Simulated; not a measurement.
# YS: all-electron results

```
Y S
1.0
     0.00000    2.76250    2.76250
     2.76250    0.00000    2.76250
     2.76250    2.76250    0.00000
Y S
1 1
Direct
  0.50000 0.50000 0.50000
  0.00000 0.00000 0.00000
```

Atom numbers follow the list: Y1, S2.

The cell is the one relaxed in the Materials Project (mp-1534), not relaxed further here; entries there can be hypothetical.

Spin polarisation is left out, and whether a magnetic state lies lower isn't shown here.

All numbers are computed: DFT, LDA, all-electron LAPW, scalar-relativistic; DFT, LDA, PAW with the program's default frozen-core files, scalar-relativistic.

For LAPW: a Γ-centred 10×10×10 k mesh, Fermi–Dirac smearing of 0.03 eV, basis error target 0.25 meV/atom, no spin polarisation. PAW takes a cutoff of 420 eV at this cell (files made with PBE, cores remade for this functional). The runs share mesh, smearing and spin set-up. Values come from LAPW unless marked.

```yaml
Bader_charges_from_the_PAW_run: Y1 +1.60, S2 -1.60 e
Band_gap: "none: with an odd electron count and no spin polarisation the bands can't all be full, a metal in this set-up (spin order or a larger cell could open a gap)"
Density_of_states_at_the_Fermi_level_0.2_eV_bin: 0.97 states/eV per cell
Volume_per_atom: 21.08 Å³
```

(1) Give the computed value. Pressure at this cell.

(2) Give the computed value. Löwdin charges (with 0.08 e of the cell spilling out of the atomic basis, so their sizes and signs hang on that basis).

## Answers

(1) -5.71 GPa.

(2) Y1 0.32, S2 -0.24 e.

Time and hardware: of two timed runs behind this (inputs of 2 atoms), the shorter took 12 s of wall time and the longer 15 s, on one thread (processor not recorded). The program was a development build.
